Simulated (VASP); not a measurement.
# CsH (Pm-3m) in VASP: a series of runs

Runs on CsH. Level: PBE. Tasks: single point.

Program: VASP 6.6.1. These are calculated values, not measurements. Logs are shortened: lines on timing, memory, paths and dates and some standing lists are left out, and cuts for length are marked.

## (1) The crystal as given

Symmetry: Pm-3m, No. 221, cubic system. The conventional cell has a = 3.818 Å, b = 3.818 Å, c = 3.818 Å, α = 90.00°, β = 90.00°, γ = 90.00°. Cs (site symmetry m-3m) is surrounded by 8 H at 3.31 Å. H (site symmetry m-3m) has 8 Cs at 3.31 Å as nearest neighbours.

The cell comes from a database or a generator and needn't be the stable form of this composition.

## (2) Single point, PBE

Contents of INCAR:

```
PREC = Accurate
ENCUT = 350
EDIFF = 1E-6
ISMEAR = -1
SIGMA = 0.1
LREAL = False
LASPH = True
NELM = 100
ALGO = Normal
ISIF = 2
LWAVE = False
LCHARG = False
GGA = PE
ADDGRID = False
```

Contents of KPOINTS:

```
regular mesh
0
Gamma
  4 4 4
```

Contents of POSCAR:

```
CsH
1.0
    3.8184085400      0.0000000000      0.0000000000
    0.0000000000      3.8184085400      0.0000000000
    0.0000000000      0.0000000000      3.8184085400
Cs H
1 1
Direct
    0.0000000000      0.0000000000      0.0000000000
    0.5000000000      0.5000000000      0.5000000000
```

Potentials or basis: VASP PAW PBE potentials, release 64 (Cs_sv, H).

Command:

```console
> cat potpaw_PBE.64/Cs_sv/POTCAR potpaw_PBE.64/H/POTCAR > POTCAR
> mpirun -np 1 vasp_std > vasp.out
```

OUTCAR:

```text
PREC = Accurate
   ENCUT = 350
   EDIFF = 1E-6
   ISMEAR = -1
   LREAL = False
   LASPH = True
   NELM = 100
   ISIF = 2
   GGA = PE

 Found     10 irreducible k-points:

 Following reciprocal coordinates:
            Coordinates               Weight
  0.000000  0.000000  0.000000      1.000000
  0.250000  0.000000  0.000000      6.000000
  0.500000  0.000000  0.000000      3.000000
  0.250000  0.250000  0.000000     12.000000
  0.500000  0.250000  0.000000     12.000000
  0.500000  0.500000  0.000000      3.000000
   k-points           NKPTS =     10   k-points in BZ     NKDIM =     10   number of bands    NBANDS=      9
   number of dos      NEDOS =    301   number of ions     NIONS =      2
   total plane-waves  NPLWV =  13824
   dimension x,y,z NGX =    24 NGY =   24 NGZ =   24
   dimension x,y,z NGXF=    48 NGYF=   48 NGZF=   48
   ions per type =               1   1
   NGX,Y,Z   is equivalent  to a cutoff of  10.45, 10.45, 10.45 a.u.
   NGXF,Y,Z  is equivalent  to a cutoff of  20.90, 20.90, 20.90 a.u.
 SYSTEM =  unknown system
   PREC   = accura    normal or accurate (medium, high low for compatibility)
   ISTART =      0    job   : 0-new  1-cont  2-samecut
   ICHARG =      2    charge: 1-file 2-atom 10-const
   ISPIN  =      1    spin polarized calculation?
   LNONCOLLINEAR =      F non collinear calculations
   LSORBIT =      F    spin-orbit coupling
   LASPH  =      T    aspherical Exc in radial PAW
   ENCUT  =  350.0 eV  25.72 Ry    5.07 a.u.   5.82  5.82  5.82*2*pi/ulx,y,z
   NELM   =    100;   NELMIN=  2; NELMDL= -5     # of ELM steps
   EDIFF  = 0.1E-05   stopping-criterion for ELM
   LREAL  =      F    real-space projection
   EDIFFG = 0.1E-04   stopping-criterion for IOM
   NSW    =      0    number of steps for IOM
   IBRION =     -1    ionic relax: 0-MD 1-quasi-New 2-CG
   NFREE  =      0    steps in history (QN), initial steepest desc. (CG)
   ISIF   =      2    stress and relaxation
   ISYM   =      2    0-nonsym 1-usesym 2-fastsym
   POTIM  = 0.5000    time-step for ionic-motion
   TEBEG  =    0.0;   TEEND  =   0.0 temperature during run
   PSTRESS=    0.0 pullay stress
   NELECT =      10.0000    total number of electrons
   NUPDOWN=      -1.0000    fix difference up-down
   EMIN   =  10.00;   EMAX   =-10.00  energy-range for DOS
   EFERMI =   0.00;   METHOD = LEGACY
   ISMEAR =    -1;   SIGMA  =   0.10  broadening in eV -4-tet -1-fermi 0-gaus
   EFERMI_NEDOS =   21; number of points for ismear=-14 and -15
   IALGO  =     38    algorithm
   IMIX   =      4    mixing-type and parameters
     AMIX     =   0.40;   BMIX     =  1.00
     AMIX_MAG =   1.60;   BMIX_MAG =  1.00
  volume/ion in A,a.u.               =      27.84       187.85
  Fermi-wavevector in a.u.,A,eV,Ry     =   0.923689  1.745519 11.608509  0.853201
  Thomas-Fermi vector in A             =   2.049353
   LORBIT       =      0    0 simple, 1 ext, 2 COOP (PROOUT), +10 PAW based schemes
   GGA     = PE    functional components
   LHFCALC =     F    Hartree Fock is set to
   AEXX    =    0.0000 exact exchange contribution
   IVDW    =     0    specifies the selected vdW correction
   LEPSILON=     F    determine dielectric tensor
   LRPA    =     F    only Hartree local field effects (RPA)
 non-spin polarized calculation
  energy-cutoff  :      350.00
  volume of cell :       55.67
 maximum number of plane-waves:       840
 NGX is ok and might be reduce to    24
   NGX = 11   NGY = 11   NGZ = 11

 number of electron      10.0000000 magnetization

 number of electron       9.9999991 magnetization

 Free energy of the ion-electron system (eV)
  ---------------------------------------------------
  ext. energy  EPLUGINS =         0.00000000
  ---------------------------------------------------
  free energy    TOTEN  =        -4.43932714 eV

  energy without entropy =       -4.43932673  energy(sigma->0) =       -4.43932694

 E-fermi :   1.9662     XC(G=0):  -7.9423

 val. band max:        0.7134210220   @ k =   0.5000   0.5000   0.5000
 cond. band min:       3.3423577617   @ k =   0.5000   0.0000   0.0000
 fundamental gap:      2.6289367397
 Fermi energy:         1.9662181810

 k-point     1 :       0.0000    0.0000    0.0000
  band No.  band energies     occupation
      1     -21.1297      2.00000
      2      -7.2099      2.00000
      3      -7.2099      2.00000
      4      -7.2099      2.00000
      5      -1.2694      2.00000
      6       4.0527      0.00000
      7       4.0527      0.00000
      8       7.8597      0.00000
      9      10.0932      0.00000

 k-point     2 :       0.2500    0.0000    0.0000
  band No.  band energies     occupation
      1     -21.0534      2.00000
      2      -8.0399      2.00000
      3      -7.1344      2.00000
      4      -7.1344      2.00000
      5      -0.4845      2.00000
      6       4.3953      0.00000
      7       4.4803      0.00000
      8       7.6614      0.00000
      9       7.8513      0.00000

 k-point     3 :       0.5000    0.0000    0.0000
  band No.  band energies     occupation
      1     -20.9745      2.00000
      2      -8.7144      2.00000
      3      -7.0562      2.00000
      4      -7.0562      2.00000
      5       0.4514      2.00000
      6       3.3424      0.00000
      7       4.8341      0.00000
      8       6.7880      0.00000
      9       6.7880      0.00000

 k-point     4 :       0.2500    0.2500    0.0000
  band No.  band energies     occupation
      1     -20.9790      2.00000
      2      -7.9703      2.00000
      3      -7.8622      2.00000
      4      -7.0621      2.00000
      5      -0.1692      2.00000
      6       4.3361      0.00000
      7       6.0025      0.00000
      8       6.5617      0.00000
      9       8.0433      0.00000

 k-point     5 :       0.5000    0.2500    0.0000
  band No.  band energies     occupation
      1     -20.9020      2.00000
      2      -8.5657      2.00000
      3      -7.7859      2.00000
      4      -6.9874      2.00000
      5      -0.0252      2.00000
      6       4.3091      0.00000
      7       6.2639      0.00000
      8       6.2826      0.00000
      9       7.1772      0.00000

 k-point     6 :       0.5000    0.5000    0.0000
  band No.  band energies     occupation
      1     -20.8271      2.00000
      2      -8.4042      2.00000
      3      -8.4042      2.00000
      4      -6.9166      2.00000
      5      -0.5381      2.00000
      6       5.1241      0.00000
      7       7.0037      0.00000
      8       7.5389      0.00000
      9       7.5389      0.00000

 [... further k-points ...]

------------------------ aborting loop because EDIFF is reached ----------------------------------------

  FORCE on cell =-STRESS in cart. coord.  units (eV):
  Direction    XX          YY          ZZ          XY          YZ          ZX
  --------------------------------------------------------------------------------------
  -------------------------------------------------------------------------------------
  Total        0.0712591      0.0712591      0.0712591      0.0000000      0.0000000     -0.0000000
  in kB        2.0507077      2.0507077      2.0507077      0.0000000      0.0000000     -0.0000000
  external PRESSURE =       2.0507077 kB  Pullay stress =       0.0000000 kB

 VOLUME and BASIS-vectors are now :
 -----------------------------------------------------------------------------
  energy-cutoff  :      350.00
  volume of cell :       55.67
      direct lattice vectors                 reciprocal lattice vectors
     3.818408540  0.000000000  0.000000000     0.261889211  0.000000000  0.000000000
     0.000000000  3.818408540  0.000000000     0.000000000  0.261889211  0.000000000
     0.000000000  0.000000000  3.818408540     0.000000000  0.000000000  0.261889211

 POSITION                                       TOTAL-FORCE (eV/Angst)
 -----------------------------------------------------------------------------------
      0.00000      0.00000      0.00000         0.000000      0.000000      0.000000
      1.90920      1.90920      1.90920         0.000000      0.000000      0.000000
 -----------------------------------------------------------------------------------
    total drift:                                0.000000      0.000000      0.000000

  FREE ENERGIE OF THE ION-ELECTRON SYSTEM (eV)
  ---------------------------------------------------
  free  energy   TOTEN  =        -4.4393271411 eV

  energy  without entropy=       -4.4393267294  energy(sigma->0) =       -4.43932694
```

Run time: 3.5 s. Hardware: 1 thread of Intel Xeon Platinum 8259CL at 2.50GHz (Skylake/Cascade Lake), shared host; peak memory 0.13 GiB.

The run converged, but some of its settings lie outside the range that counts as converged, so its numbers aren't taken as properties of the crystal.

What came out:

```
Free energy            : -4.4393 eV
Pressure               : 0.2 GPa
Band gap on the k mesh : 2.63 eV, indirect (least direct gap 2.71 eV)
```

Caveat: spin-orbit coupling is left out, which moves the levels of the heavy elements.

## (3) Single point, PBE

Changes to INCAR since step 2:

```diff
@@ -1,3 +1,3 @@
 PREC = Accurate
-ENCUT = 350
+ENCUT = 700
 EDIFF = 1E-6
```

Contents of KPOINTS:

```
regular mesh
0
Gamma
  3 3 3
```

POSCAR is that of step 2.

Potentials or basis: VASP PAW PBE potentials, release 64 (Cs_sv, H).

Command:

```console
> cat potpaw_PBE.64/Cs_sv/POTCAR potpaw_PBE.64/H/POTCAR > POTCAR
> mpirun -np 1 vasp_std > vasp.out
```

Run time: 5.9 s. Hardware: 1 thread of Intel Xeon Platinum 8259CL at 2.50GHz (Skylake/Cascade Lake), shared host; peak memory 0.19 GiB.

These settings aren't checked as converged: the numbers below hold their error.

Results:

| Item | Value |
| --- | --- |
| Free energy | -4.4462 eV |
| Pressure | 0.5 GPa |
| Band gap on the k mesh | 3.97 eV, indirect (least direct gap 4.11 eV) |

Caveat: the k mesh is coarse (spacing up to 0.55 Å⁻¹), so the values aren't converged; spin-orbit coupling is left out, which moves the levels of the heavy elements; an odd mesh through Γ misses points on the zone boundary, where band edges often lie.

## (4) Single point, PBE

Changes to INCAR since step 3:

```diff
@@ -1,3 +1,3 @@
 PREC = Accurate
-ENCUT = 700
+ENCUT = 400
 EDIFF = 1E-6
```

Contents of KPOINTS:

```
regular mesh
0
Gamma
  4 4 4
```

POSCAR is that of step 3.

Command:

```console
> cat potpaw_PBE.64/Cs_sv/POTCAR potpaw_PBE.64/H/POTCAR > POTCAR
> mpirun -np 1 vasp_std > vasp.out
```

It took 4.7 s on 1 thread of Intel Xeon Platinum 8259CL at 2.50GHz (Skylake/Cascade Lake), shared host; peak memory 0.15 GiB.

These settings aren't checked as converged: the numbers below hold their error.

Results:

```
Free energy            : -4.4416 eV
Pressure               : 0.3 GPa
Band gap on the k mesh : 2.63 eV, indirect (least direct gap 2.72 eV)
```

Caveat: spin-orbit coupling is left out, which moves the levels of the heavy elements.

## (5) Single point, PBE

Changes to INCAR since step 4:

```diff
@@ -1,3 +1,3 @@
 PREC = Accurate
-ENCUT = 400
+ENCUT = 450
 EDIFF = 1E-6
```

KPOINTS is that of step 4.

POSCAR is that of step 4.

Command:

```console
> cat potpaw_PBE.64/Cs_sv/POTCAR potpaw_PBE.64/H/POTCAR > POTCAR
> mpirun -np 1 vasp_std > vasp.out
```

Wall time 5.4 s (1 thread of Intel Xeon Platinum 8259CL at 2.50GHz (Skylake/Cascade Lake), shared host); peak memory 0.14 GiB.

The run converged, but some of its settings lie outside the range that counts as converged, so its numbers aren't taken as properties of the crystal.

Results:

- Free energy: -4.4427 eV
- Pressure: 0.4 GPa
- Band gap on the k mesh: 2.63 eV, indirect (least direct gap 2.72 eV)

Caveat: spin-orbit coupling is left out, which moves the levels of the heavy elements.
